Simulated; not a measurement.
NiHg: strain energy, fitted

NiHg, Pm-3m, a = 3.089 Å. The structure is a COD entry; whether it is the stable form wasn't checked. The program: PBEsol, PAW, 420 eV, Γ-centred 14×14×14 mesh on 2 atoms, Gaussian smearing 0.10 eV; no spin polarisation. Series: biaxial strain in the a-b plane, c and atoms relaxed; x is the strain in per cent. y is the free energy over the unstrained cell, V0 = 14.737 Å³/atom.

| x (%) | y (meV/atom) |
| --- | --- |
| -4.0 | 3.55 |
| -2.0 | ? |
| 0.0 | 0.00 |
| 2.0 | 0.97 |
| 4.0 | 5.86 |
| 6.0 | 20.12 |

Q: Fit y = c2 x² + c3 x³ to the other rows, turn c2 into a modulus, and predict the missing energy.

A: Least squares on the rows shown. y = 0.33440 x² + 0.034429 x³. In eV per unit strain² c2 is 3.344; M is the biaxial modulus (E = M V0 ε²): 3.344 × 160.2 / (14.737) = 36 GPa. With a term in x⁴ added, the coefficient of x² becomes 0.1696, 49 % less, which shows how far this figure hangs on the form. At x = -2.0 the fit asked for gives 1.06 meV/atom. The run gave 0.80 meV/atom, so the fit is 0.26 meV/atom too high, within the rms miss on the fitted rows (0.98 meV/atom): the form describes this series only roughly.

Spin polarisation was left out, and a magnetic state may lie lower. Spin–orbit coupling is left out, which can shift energies with elements as heavy as these.

Wall times with 2 atoms in the input, where recorded: PBEsol single point, 6.8 s; PBEsol cell relaxation (5 runs), 64 s to 2.5 min each. They ran on one thread (processor not recorded). This isn't a like-for-like benchmark. The program was a development build.
